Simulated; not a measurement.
# Symmetry broken, then relaxed in Co$_{3}$Si

All numbers below come from DFT PBEsol, scalar-relativistic, plane waves, PAW. Cutoff 420 eV, Γ-centred 12×12×10 k-points, Gaussian smearing of 0.15 eV. No spin polarisation. A magnetic state may lie lower. Energies are free energies at this smearing, counted from the undisturbed cell; pressure is positive in compression.

Reference structure (relaxed at this level; it needn't be the usual structure):

```
Co Si
1.0
     4.88913    0.00000    0.00000
    -2.44457    4.23411    0.00000
     0.00000    0.00000    3.90407
Co Si
6 2
Direct
  0.16642 0.33284 0.75000
  0.66716 0.83358 0.75000
  0.16642 0.83358 0.75000
  0.83358 0.66716 0.25000
  0.33284 0.16642 0.25000
  0.83358 0.16642 0.25000
  0.66667 0.33333 0.75000
  0.33333 0.66667 0.25000
```

The atoms are displaced (Å, in the unstrained cell):

```
atom ux uy uz
 Co1  -0.049   0.028  -0.001
 Co2  -0.049   0.028  -0.001
 Co3  -0.049   0.028  -0.001
 Co4  -0.049   0.028  -0.001
 Co5  -0.049   0.028  -0.001
 Co6   0.340  -0.199   0.008
 Si7  -0.049   0.028  -0.001
 Si8  -0.049   0.028  -0.001
```

Cell and atoms are then relaxed.

Q: Does the relaxation return to the undisturbed structure?

A: Yes (up to a choice of domain or origin): same space group and volume, and an energy 0.0 meV/atom from it. The disturbance itself cost 164.3 meV/atom. The final space group reads P6_3/mmc (tolerance 0.05 Å) and the volume changes by 0.02 %.

Final structure:

```yaml
crystal:
  lattice:
    - [4.88989, -0.00003, 0.00000]
    - [-2.44497, 4.23476, 0.00000]
    - [0.00000, 0.00000, 3.90378]
  atoms:
    - { symbol: Co, position: [0.16645, 0.33296, 0.75000] }
    - { symbol: Co, position: [0.66705, 0.83350, 0.75000] }
    - { symbol: Co, position: [0.16650, 0.83355, 0.75000] }
    - { symbol: Co, position: [0.83355, 0.66705, 0.25000] }
    - { symbol: Co, position: [0.33295, 0.16650, 0.25000] }
    - { symbol: Co, position: [0.83350, 0.16644, 0.25000] }
    - { symbol: Si, position: [0.66667, 0.33333, 0.75000] }
    - { symbol: Si, position: [0.33333, 0.66667, 0.25000] }
```

The relaxation, step by step (energy from the first step; small jumps at an unchanged geometry come where the plane waves are selected anew for the new cell):

```csv
step,ΔE (meV/atom),largest force component (eV/Å),pressure (GPa)
1,0.0,5.466,8.71
2,-107.8,2.901,2.47
3,-158.8,0.539,3.18
4,-162.9,0.073,-0.75
5,-164.3,0.003,0.02
6,-164.3,0.000,0.01
7,-164.3,0.000,0.00
```

Frames along the relaxation (Å, eV/Å):

```xyz
8
Lattice="4.889 0.000 0.000 -2.445 4.234 0.000 0.000 0.000 3.904" Properties=species:S:1:pos:R:3:forces:R:3 pbc="T T T" step=1
Co   -0.049    1.438    2.927    0.212    0.587    0.064
Co    1.176    3.558    2.927   -0.401   -0.495    0.065
Co   -1.273    3.558    2.927    0.112   -0.064    0.008
Co    2.396    2.853    0.975    1.714   -3.242   -0.009
Co    1.172    0.733    0.975    3.616    0.141   -0.009
Co    4.008    0.506    0.984   -5.466    3.212   -0.127
Si    2.396    1.440    2.927    0.494   -0.286    0.007
Si   -0.049    2.851    0.975   -0.281    0.147    0.001
8
Lattice="4.880 0.016 0.000 -2.427 4.235 0.000 0.000 0.000 3.912" Properties=species:S:1:pos:R:3:forces:R:3 pbc="T T T" step=2
Co   -0.035    1.446    2.933    0.274    0.212    0.040
Co    1.185    3.558    2.933   -0.044   -0.354    0.041
Co   -1.251    3.556    2.934   -0.103    0.062    0.005
Co    2.430    2.836    0.977    0.823   -1.391   -0.003
Co    1.212    0.729    0.977    1.609   -0.018   -0.003
Co    3.888    0.587    0.983   -2.901    1.693   -0.086
Si    2.416    1.439    2.934    0.393   -0.228    0.005
Si   -0.031    2.852    0.977   -0.052    0.024    0.002
8
Lattice="4.842 0.029 0.000 -2.396 4.208 0.000 0.000 0.000 3.912" Properties=species:S:1:pos:R:3:forces:R:3 pbc="T T T" step=3
Co   -0.001    1.436    2.934    0.045   -0.138    0.009
Co    1.203    3.520    2.934    0.141    0.027    0.009
Co   -1.228    3.534    2.934    0.006   -0.003   -0.003
Co    2.445    2.814    0.978    0.031   -0.195    0.001
Co    1.231    0.713    0.978    0.183    0.071    0.001
Co    3.704    0.686    0.979   -0.539    0.317   -0.014
Si    2.442    1.415    2.935    0.002   -0.001   -0.006
Si   -0.010    2.830    0.978    0.132   -0.077    0.002
8
Lattice="4.916 -0.032 0.000 -2.486 4.242 0.000 0.000 0.000 3.903" Properties=species:S:1:pos:R:3:forces:R:3 pbc="T T T" step=4
Co   -0.008    1.402    2.927   -0.002   -0.018    0.000
Co    1.212    3.516    2.927    0.014    0.010    0.000
Co   -1.243    3.524    2.927    0.001   -0.001   -0.002
Co    2.439    2.808    0.976   -0.009    0.008    0.001
Co    1.218    0.693    0.976   -0.011    0.004    0.001
Co    3.673    0.686    0.976    0.007   -0.004   -0.001
Si    2.438    1.399    2.927    0.071   -0.040   -0.001
Si   -0.007    2.811    0.976   -0.073    0.041    0.001
8
Lattice="4.890 -0.002 0.000 -2.447 4.234 0.000 0.000 0.000 3.904" Properties=species:S:1:pos:R:3:forces:R:3 pbc="T T T" step=5
Co   -0.001    1.409    2.928    0.002    0.003    0.000
Co    1.223    3.528    2.928   -0.002   -0.003    0.000
Co   -1.225    3.529    2.928    0.003   -0.002    0.000
Co    2.444    2.823    0.976   -0.002   -0.002    0.000
Co    1.221    0.704    0.976    0.001    0.003    0.000
Co    3.669    0.704    0.976   -0.002    0.001    0.000
Si    2.444    1.410    2.928    0.002   -0.001    0.000
Si   -0.001    2.822    0.976   -0.002    0.001    0.000
8
Lattice="4.890 0.000 0.000 -2.445 4.235 0.000 0.000 0.000 3.904" Properties=species:S:1:pos:R:3:forces:R:3 pbc="T T T" step=6
Co    0.000    1.410    2.928    0.000    0.000    0.000
Co    1.224    3.530    2.928    0.000    0.000    0.000
Co   -1.224    3.530    2.928    0.000    0.000    0.000
Co    2.445    2.825    0.976    0.000    0.000    0.000
Co    1.221    0.705    0.976    0.000    0.000    0.000
Co    3.669    0.705    0.976    0.000    0.000    0.000
Si    2.445    1.412    2.928    0.000    0.000    0.000
Si    0.000    2.823    0.976    0.000    0.000    0.000
8
Lattice="4.890 0.000 0.000 -2.445 4.235 0.000 0.000 0.000 3.904" Properties=species:S:1:pos:R:3:forces:R:3 pbc="T T T" step=7
Co    0.000    1.410    2.928    0.000    0.000    0.000
Co    1.224    3.530    2.928    0.000    0.000    0.000
Co   -1.224    3.530    2.928    0.000    0.000    0.000
Co    2.445    2.825    0.976    0.000    0.000    0.000
Co    1.221    0.705    0.976    0.000    0.000    0.000
Co    3.669    0.705    0.976    0.000    0.000    0.000
Si    2.445    1.412    2.928    0.000    0.000    0.000
Si    0.000    2.823    0.976    0.000    0.000    0.000
```

Cost: 3 runs of about 18 core-minutes in all, on AMD EPYC 9R45 (Zen 5) (shared hosts).